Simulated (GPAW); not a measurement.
# SmO (Fm-3m) in GPAW: convergence with plane-wave cutoff (eV)

Aim: find how far plane-wave cutoff (eV) must go before the results for SmO settle, at PBE. This setting moves, with any that are tied to it; all else stays.

Everything below comes from runs of GPAW 26.7.0. Logs are shortened: lines on timing, memory, paths and dates and some standing lists are left out, and cuts for length are marked. The log counts tension as positive stress, the text compression.

**1. The structure**

Symmetry: Fm-3m, No. 225, cubic system. The conventional cell has a = 5.032 Å, b = 5.032 Å, c = 5.032 Å, α = 90.00°, β = 90.00°, γ = 90.00°. Sm (site symmetry m-3m) has 6 O at 2.52 Å as nearest neighbours. Around O (site symmetry m-3m) lie 6 Sm at 2.52 Å.

**2. With plane-wave cutoff (eV) 300**

Input file run.py:

```python
from ase.dft.bandgap import bandgap
from ase.io import read, write
from ase.units import GPa
from gpaw import GPAW, PW

atoms = read('POSCAR')
atoms.set_initial_magnetic_moments([5.0, 0.0])

calc = GPAW(mode=PW(300),
            xc='PBE',
            kpts={'size': (7, 7, 7), 'gamma': True},
            occupations={'name': 'fermi-dirac', 'width': 0.05},
            nbands=24,
            convergence={'density': 1e-05, 'energy': 1e-05},
            maxiter=100,
            txt='gpaw.txt')
atoms.calc = calc
energy = atoms.get_potential_energy()
forces = atoms.get_forces()
stress = atoms.get_stress()
calc.write('gs.gpw')
write('result.traj', atoms)
print(f'Energy: {energy:.6f} eV')
print('Forces (eV/A):')
print(forces.round(4))
print('Stress (GPa):', (stress / GPa).round(3))
print('Moments:', calc.get_magnetic_moments().round(3))
print('Fermi level:', round(calc.get_fermi_level(), 4), 'eV')
print(f'Gap: {bandgap(calc)[0]:.4f} eV, direct: {bandgap(calc, direct=True)[0]:.4f} eV')
```

Input file POSCAR:

```
SmO
1.0
    0.0000000000      2.5160000000      2.5160000000
    2.5160000000      0.0000000000      2.5160000000
    2.5160000000      2.5160000000      0.0000000000
Sm O
1 1
Direct
    0.0000000000      0.0000000000      0.0000000000
    0.5000000000      0.5000000000      0.5000000000
```

Potentials or basis: GPAW PAW data sets (gpaw-data 1.2.1), pw.

Launch:

```bash
OMP_NUM_THREADS=1 python run.py
```

It took 16 s on 1 thread of Arm Neoverse V2, shared host; peak memory 0.15 GiB.

What came out:

```
Free energy            : -11.5671 eV
Pressure               : -88.4 GPa
Band gap on the k mesh : none (metal or under the smearing width)
Net moment             : 5.90 μB per cell
Site moments           : Sm +5.47; O -0.08 μB
```

**3. With plane-wave cutoff (eV) 350**

Changes to run.py since step 2:

```diff
@@ -8,3 +8,3 @@
 
-calc = GPAW(mode=PW(300),
+calc = GPAW(mode=PW(350),
             xc='PBE',
```

POSCAR is that of step 2.

Potentials or basis: GPAW PAW data sets (gpaw-data 1.2.1), pw.

Launch:

```bash
OMP_NUM_THREADS=1 python run.py
```

Wall time 17 s (1 thread of Arm Neoverse V2, shared host); peak memory 0.15 GiB.

What came out:

```
Free energy            : -15.0321 eV
Pressure               : -57.1 GPa
Band gap on the k mesh : none (metal or under the smearing width)
Net moment             : 5.91 μB per cell
Site moments           : Sm +5.48; O -0.08 μB
```

**4. With plane-wave cutoff (eV) 400**

Changes to run.py since step 3:

```diff
@@ -8,3 +8,3 @@
 
-calc = GPAW(mode=PW(350),
+calc = GPAW(mode=PW(400),
             xc='PBE',
```

POSCAR is that of step 3.

Launch:

```bash
OMP_NUM_THREADS=1 python run.py
```

Run time: 25 s. Hardware: 1 thread of Arm Neoverse V2, shared host; peak memory 0.16 GiB.

What came out:

```yaml
Free_energy: -16.9224 eV
Pressure: -34.9 GPa
Band_gap_on_the_k_mesh: none (metal or under the smearing width)
Net_moment: 5.92 μB per cell
Site_moments: Sm +5.50; O -0.08 μB
```

**5. With plane-wave cutoff (eV) 500**

Changes to run.py since step 4:

```diff
@@ -8,3 +8,3 @@
 
-calc = GPAW(mode=PW(400),
+calc = GPAW(mode=PW(500),
             xc='PBE',
```

POSCAR is that of step 4.

Launch:

```bash
OMP_NUM_THREADS=1 python run.py
```

Run time: 25 s. Hardware: 1 thread of Arm Neoverse V2, shared host; peak memory 0.17 GiB.

What came out:

* Free energy: -18.4086 eV
* Pressure: -9.9 GPa
* Band gap on the k mesh: none (metal or under the smearing width)
* Net moment: 5.93 μB per cell
* Site moments: Sm +5.51; O -0.08 μB

**6. With plane-wave cutoff (eV) 600**

Changes to run.py since step 5:

```diff
@@ -8,3 +8,3 @@
 
-calc = GPAW(mode=PW(500),
+calc = GPAW(mode=PW(600),
             xc='PBE',
```

POSCAR is that of step 5.

Potentials or basis: GPAW PAW data sets (gpaw-data 1.2.1), pw.

Launch:

```bash
OMP_NUM_THREADS=1 python run.py
```

Run time: 38 s. Hardware: 1 thread of Arm Neoverse V2, shared host; peak memory 0.18 GiB.

The run converged. Its results:

- Free energy: -18.7527 eV
- Pressure: -1.8 GPa
- Band gap on the k mesh: none (metal or under the smearing width)
- Net moment: 5.92 μB per cell
- Site moments: Sm +5.51; O -0.08 μB

**7. With plane-wave cutoff (eV) 700**

Changes to run.py since step 6:

```diff
@@ -8,3 +8,3 @@
 
-calc = GPAW(mode=PW(600),
+calc = GPAW(mode=PW(700),
             xc='PBE',
```

POSCAR is that of step 6.

Launch:

```bash
OMP_NUM_THREADS=1 python run.py
```

Wall time 46 s (1 thread of Arm Neoverse V2, shared host); peak memory 0.2 GiB.

Results (log left out):

```yaml
Free_energy: -18.8364 eV
Pressure: 0.3 GPa
Band_gap_on_the_k_mesh: none (metal or under the smearing width)
Net_moment: 5.93 μB per cell
Site_moments: Sm +5.51; O -0.08 μB
```

**8. With plane-wave cutoff (eV) 800**

Changes to run.py since step 7:

```diff
@@ -8,3 +8,3 @@
 
-calc = GPAW(mode=PW(700),
+calc = GPAW(mode=PW(800),
             xc='PBE',
```

POSCAR is that of step 7.

Launch:

```bash
OMP_NUM_THREADS=1 python run.py
```

It took 48 s on 1 thread of Arm Neoverse V2, shared host; peak memory 0.21 GiB.

The run converged. Its results:

```yaml
Free_energy: -18.8552 eV
Pressure: 1.1 GPa
Band_gap_on_the_k_mesh: none (metal or under the smearing width)
Net_moment: 5.93 μB per cell
Site_moments: Sm +5.51; O -0.08 μB
```

**9. With plane-wave cutoff (eV) 1000**

Changes to run.py since step 8:

```diff
@@ -8,3 +8,3 @@
 
-calc = GPAW(mode=PW(800),
+calc = GPAW(mode=PW(1000),
             xc='PBE',
```

POSCAR is that of step 8.

Potentials or basis: GPAW PAW data sets (gpaw-data 1.2.1), pw.

Launch:

```bash
OMP_NUM_THREADS=1 python run.py
```

Run time: 67 s. Hardware: 1 thread of Arm Neoverse V2, shared host; peak memory 0.24 GiB.

The run converged. Its results:

| Property | Result |
| --- | --- |
| Free energy | -18.8586 eV |
| Pressure | 1.2 GPa |
| Band gap on the k mesh | none (metal or under the smearing width) |
| Net moment | 5.93 μB per cell |
| Site moments | Sm +5.51; O -0.08 μB |

**10. With plane-wave cutoff (eV) 1200**

Changes to run.py since step 9:

```diff
@@ -8,3 +8,3 @@
 
-calc = GPAW(mode=PW(1000),
+calc = GPAW(mode=PW(1200),
             xc='PBE',
```

POSCAR is that of step 9.

Potentials or basis: GPAW PAW data sets (gpaw-data 1.2.1), pw.

Launch:

```bash
OMP_NUM_THREADS=1 python run.py
```

gpaw.txt:

```text
__  _  _
 | _ |_)|_||  |
 |__||  | ||/\| - 26.7.0

Input parameters:
  mode=PW(ecut=1200.0),
  convergence={'density': 1e-05, 'energy': 1e-05},
  kpts=MonkhorstPack(size=(7, 7, 7), gamma=True),
  maxiter=100,
  nbands=24,
  occupations=Occupations(name='fermi-dirac', width=0.05),
  xc=XC(name='PBE')

Diagonalizing LCAO Hamiltonian
Converting LCAO to pw mode

               O

       Sm

Atoms  # Å, Bohr magnetons
|   | symbol |        x |        y |        z |    initial magnetic moments |
|---|--------|----------|----------|----------|-----------------------------|
| 0 |     Sm | 0.000000 | 0.000000 | 0.000000 | ( 0.0000,  0.0000,  5.0000) |
| 1 |      O | 2.516000 | 2.516000 | 2.516000 | ( 0.0000,  0.0000,  0.0000) |

Unit cell  # Å
| periodic |        x |        y |        z |  lengths |    angles |
|----------|----------|----------|----------|----------|-----------|
|      yes | 0.000000 | 2.516000 | 2.516000 | 3.558161 | 60.000000 |
|      yes | 2.516000 | 0.000000 | 2.516000 | 3.558161 | 60.000000 |
|      yes | 2.516000 | 2.516000 | 0.000000 | 3.558161 | 60.000000 |

Number of symmetries: 48
Symmetry operations  # r_c * U_cc + t_c -> r_c
|    | kind |            matrix            |
|----|------|------------------------------|
|  0 |  σ   |  1, 0, 0,  1, 0,-1,  1,-1, 0 |
|  1 |  C2  |  1, 0, 0,  1,-1, 0,  1, 0,-1 |
|  2 |  E   |  1, 0, 0,  0, 1, 0,  0, 0, 1 |
|  3 |  σ   |  1, 0, 0,  0, 0, 1,  0, 1, 0 |
|  4 |  C4  |  1, 0,-1,  1, 0, 0,  1,-1, 0 |
|  5 |  S6  |  1, 0,-1,  1,-1, 0,  1, 0, 0 |
|  6 |  σ   |  1, 0,-1,  0, 1,-1,  0, 0,-1 |
|  7 |  C3  |  1, 0,-1,  0, 0,-1,  0, 1,-1 |
|  8 |  S6  |  1,-1, 0,  1, 0, 0,  1, 0,-1 |
|  9 |  C4  |  1,-1, 0,  1, 0,-1,  1, 0, 0 |
| 10 |  C3  |  1,-1, 0,  0,-1, 1,  0,-1, 0 |
| 11 |  σ   |  1,-1, 0,  0,-1, 0,  0,-1, 1 |
| 12 |  σ   |  0, 1, 0,  1, 0, 0,  0, 0, 1 |
| 13 |  C4  |  0, 1, 0,  0, 1,-1, -1, 1, 0 |
| 14 |  C3  |  0, 1, 0,  0, 0, 1,  1, 0, 0 |
| 15 |  S6  |  0, 1, 0, -1, 1, 0,  0, 1,-1 |
| 16 |  C2  |  0, 1,-1,  1, 0,-1,  0, 0,-1 |
| 17 |  σ   |  0, 1,-1,  0, 1, 0, -1, 1, 0 |
| 18 |  S4  |  0, 1,-1,  0, 0,-1,  1, 0,-1 |
| 19 |  C4  |  0, 1,-1, -1, 1, 0,  0, 1, 0 |
| 20 |  C3  |  0, 0, 1,  1, 0, 0,  0, 1, 0 |
| 21 |  σ   |  0, 0, 1,  0, 1, 0,  1, 0, 0 |
| 22 |  S6  |  0, 0, 1,  0,-1, 1, -1, 0, 1 |
| 23 |  C4  |  0, 0, 1, -1, 0, 1,  0,-1, 1 |
| 24 |  S4  |  0, 0,-1,  1, 0,-1,  0, 1,-1 |
| 25 |  C3  |  0, 0,-1,  0, 1,-1,  1, 0,-1 |
| 26 |  C2  |  0, 0,-1,  0,-1, 0, -1, 0, 0 |
| 27 |  S6  |  0, 0,-1, -1, 0, 0,  0,-1, 0 |
| 28 |  S4  |  0,-1, 1,  1,-1, 0,  0,-1, 0 |
| 29 |  C4  |  0,-1, 1,  0, 0, 1, -1, 0, 1 |
| 30 |  C2  |  0,-1, 1,  0,-1, 0,  1,-1, 0 |
| 31 |  σ   |  0,-1, 1, -1, 0, 1,  0, 0, 1 |
| 32 |  C3  |  0,-1, 0,  1,-1, 0,  0,-1, 1 |
| 33 |  S6  |  0,-1, 0,  0, 0,-1, -1, 0, 0 |
| 34 |  S4  |  0,-1, 0,  0,-1, 1,  1,-1, 0 |
| 35 |  C2  |  0,-1, 0, -1, 0, 0,  0, 0,-1 |
| 36 |  C2  | -1, 1, 0,  0, 1, 0,  0, 1,-1 |
| 37 |  S6  | -1, 1, 0,  0, 1,-1,  0, 1, 0 |
| 38 |  S4  | -1, 1, 0, -1, 0, 1, -1, 0, 0 |
| 39 |  C3  | -1, 1, 0, -1, 0, 0, -1, 0, 1 |
| 40 |  S6  | -1, 0, 1,  0, 0, 1,  0,-1, 1 |
| 41 |  C2  | -1, 0, 1,  0,-1, 1,  0, 0, 1 |
| 42 |  C3  | -1, 0, 1, -1, 1, 0, -1, 0, 0 |
[... 90 lines left out ...]
    cutoffs:
      filter: 1.17  # [Å]
      core: 0.83  # [Å]
    projectors
    | kind |    occ | energy [eV] | rcut [Å] |
    |------|--------|-------------|----------|
    |   2s |  2.000 |     -23.961 |    0.688 |
    |   2p |  4.000 |      -9.029 |    0.598 |
    |    s |        |       3.251 |    0.688 |
    |    p |        |      18.182 |    0.598 |
    |    d |        |       0.000 |    0.619 |

    Using partial waves for O as LCAO basis

Reference energy: -285778.622018  # eV

eigensolver:
  PPCG
  Converge bands: occupied
  niter=2

density mixing:
  MSR1-Mixer
  Pratt-step length: 0.05
  Maximum mixing coefficient: 0.75
  Old densities: 10
  SVD Regularization: 0.005
  Good broyden scale: 1.0
  Trust region scale: 1.0
  Backstep threshold: 4.0
  History deletion threshold: 6.0
  Fourier metric: weight=20.0, sigma=0.015

occupation numbers:
  Fermi-Dirac:
    width: 0.0500  # eV

poisson solver:
  ecut: 9600.0  # eV

xc functional:
  name: PBE with 2 nearest neighbor stencil

convergence criteria:
- Maximum integral of absolute [dens]ity change: 1e-05 electrons / valence electron
- Maximum [total energy] change in last 3 cyles: 1e-05 eV / valence electron
- Maximum integral of absolute [eigenst]ate change: 4e-08 eV^2 / valence electron
maximum number of iterations: 100

SCF iterations
|iter     | |      energy | eigst |  dens |  magmom |
|---------|-|-------------|-------|-------|---------|
|iter:   1| |  -24.219092 | +0.02 |       |  +5.0079|
|iter:   2| |  -19.750955 | -1.09 | -0.51 |  +4.9306|
|iter:   3| |  -19.072174 | -1.84 | -1.02 |  +4.9686|
|iter:   4| |  -18.824105 | -1.55 | -1.05 |  +5.1077|
|iter:   5| |  -18.849204 | -3.37 | -1.04 |  +5.2535|
|iter:   6| |  -18.799838 | -2.48 | -1.11 |  +5.5219|
|iter:   7| |  -18.821474 | -2.56 | -1.44 |  +5.8286|
|iter:   8| |  -18.819196 | -3.81 | -1.84 |  +5.8654|
|iter:   9| |  -18.820702 | -4.23 | -2.21 |  +5.9044|
|iter:  10| |  -18.820974 | -5.01 | -2.68 |  +5.9150|
|iter:  11| |  -18.821105 | -5.36 | -2.96 |  +5.9239|
|iter:  12| |  -18.821092c| -6.92 | -3.70 |  +5.9252|
|iter:  13| |  -18.821095c| -7.74c| -4.27 |  +5.9257|
|iter:  14| |  -18.821094c| -8.02c| -5.00c|  +5.9258|

Converged in 14 steps
Energy contributions relative to reference atoms: (reference = -285778.622018)

Energy contributions:
  Kinetic:          -1.041787
  Coulomb:          -0.464388
  Zero:              0.762258
  External:          0.000000
  Xc:              -18.036928
  Entropy:          -0.080498
  Spinorbit:         0.000000
  ----------------------------
  Free energy:     -18.861343
  Extrapolated:    -18.821094

dipole moment: (-28.884613, -28.884613, -28.884613)  # |e|*Ang

Total magnetic moment: (0.000000, 0.000000, 5.925840)

Local magnetic moments
|        x |        y |         z |
|----------|----------|-----------|
| 0.000000 | 0.000000 |  5.511198 |  # Sm   0
| 0.000000 | 0.000000 | -0.082803 |  # O    1

Fermi level: 11.707
Eigenvalues  # (at kpt = [0.000, 0.000, 0.000])
| band index |      eig [eV] | occ [0-1] |      eig [eV] | occ [0-1] |
|------------|---------------|-----------|---------------|-----------|
|          0 |       -28.348 |     1.000 |       -25.757 |     1.000 |
|        ... |               |           |               |           |
|          2 |        -7.442 |     1.000 |        -5.408 |     1.000 |
|          3 |        -7.442 |     1.000 |        -5.408 |     1.000 |
|          4 |        -7.276 |     1.000 |        -5.408 |     1.000 |
|          5 |         7.588 |     1.000 |         7.648 |     1.000 |
|          6 |         7.588 |     1.000 |         7.648 |     1.000 |
|          7 |         7.588 |     1.000 |         7.648 |     1.000 |
[... 8 lines left out ...]
|         16 |        13.200 |     0.000 |        15.723 |     0.000 |
|         17 |        13.200 |     0.000 |        15.723 |     0.000 |
|        ... |               |           |               |           |
|         23 |        32.638 |     0.000 |        33.332 |     0.000 |

No gap
No difference between direct/indirect transitions

Forces  # eV/Ang
|        x |        y |        z |
|----------|----------|----------|
| -0.00000 |  0.00000 |  0.00000 |  # Sm   0
|  0.00000 | -0.00000 | -0.00000 |  # O    1

Stress tensor  # eV/Ang^3
|         x |         y |         z |
|-----------|-----------|-----------|
| -0.007687 | -0.000000 | -0.000000 |
| -0.000000 | -0.007687 | -0.000000 |
| -0.000000 | -0.000000 | -0.007687 |

# Writing to gs.gpw (mode='')
```

Wall time 88 s (1 thread of Arm Neoverse V2, shared host); peak memory 0.28 GiB.

What came out:

| Item | Value |
| --- | --- |
| Free energy | -18.8613 eV |
| Pressure | 1.2 GPa |
| Band gap on the k mesh | none (metal or under the smearing width) |
| Net moment | 5.93 μB per cell |
| Site moments | Sm +5.51; O -0.08 μB |

**11. Result**

```csv
plane-wave cutoff (eV),"energy less the tightest run, at zero smearing (meV/atom)",pressure (GPa),largest site moment (μB),SCF cycles,CPU time (s),peak memory (GiB)
300,3646.75,-88.36,5.47,15,16,0.15
350,1914.31,-57.12,5.48,14,17,0.15
400,969.22,-34.92,5.50,14,25,0.16
500,226.38,-9.88,5.51,15,25,0.17
600,54.33,-1.83,5.51,15,38,0.18
700,12.46,0.33,5.51,15,46,0.2
800,3.08,1.10,5.51,15,48,0.21
1000,1.36,1.16,5.51,15,67,0.24
1200,0.00,1.23,5.51,14,88,0.28
```

Against the tightest run, the pressure stays within 0.1 GPa from 1000 on; the largest site moment stays within 0.02 μB from 400 on. Not settled before the last step: the energy (to 1 meV/atom). The tightest run that finished is the yardstick and may itself not be fully converged.

Caveats: one-centre terms of the f shell are cut off; the magnetic or orbital state may not be the lowest; spin-orbit coupling is left out, which moves the levels of the heavy elements; without U or exact exchange the f levels are misplaced, which can close gaps and shift moments and volumes.
